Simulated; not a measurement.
## HfP2O7 — 17O NMR of the central transition

Cell: a Materials Project structure (computed, not necessarily an observed phase), atoms as given.

Space group Pa-3 (No. 205); a = 8.3882 Å.

```
site  Wyckoff  site symmetry       x       y       z
  Hf       4a           .-3.  0.0000  0.0000  0.0000
   P       8c            .3.  0.1079  0.8921  0.3921
 O13       4b           .-3.  0.0000  0.0000  0.5000
 O15      24d              1  0.0572  0.7224  0.4207
```

One atom of each set is listed.

Computed with an electronic-structure code: DFT, r2SCAN, plane waves and PAW, scalar-relativistic, 500 eV cutoff, Γ-centred 3×3×3 k-points, Fermi–Dirac smearing 0.02 eV.

17O has I = 5/2 and Q = -25.58 mb (Pyykkö 2018); at 16.4 T its Larmor frequency is ν₀ = 94.7 MHz. Only the quadrupole interaction is simulated: positions count from each site's isotropic chemical shift, and J coupling is left out, as are shift anisotropy and dipolar coupling, which fast spinning averages.

Task: Give C_Q, η, the quadrupolar product P_Q = |C_Q|(1 + η²/3)^½, the second-order isotropic shift and the breadth of the pattern (fast magic-angle spinning) for each O site.

Result: 

| site | first shell | C_Q (MHz) | η | P_Q (MHz) | δ_QIS (ppm) | breadth (kHz) |
| --- | --- | --- | --- | --- | --- | --- |
| O13 | 2 P at 1.57 Å, angle 180° | -9.85 | 0.00 | 9.85 | -65.0 | 13.2 |
| O15 | 1 P at 1.50 Å, 1 Hf at 2.04 Å, angle 170° | -5.95 | 0.05 | 5.95 | -23.7 | 4.90 |

δ_QIS = −(ν_Q²/30ν₀²)[I(I+1) − 3/4](1 + η²/3) × 10⁶ ppm with ν_Q = 3|C_Q|/[2I(2I−1)]; it falls as 1/B₀² in ppm, and the breadth as 1/B₀ in kHz.

An axis of threefold or higher order runs through O13, so V_zz lies along it and η is zero. At O15 V_zz points along the shorter of its two bonds, to P (within 2°).

Without spin–orbit coupling the gradients at and beside Hf can be off by some per cent, at some sites by more.

Cost: the run behind this (40 atoms in its input) needed 2.1 min (wall time) on one thread of Arm Neoverse V1. Launch command: `dft run input.yaml --threads 1 --pin off --max-ram 2560MiB --backend cpu --events-out ev --progress --plain --runs-dir out`. The host was shared, and the program was a development build.
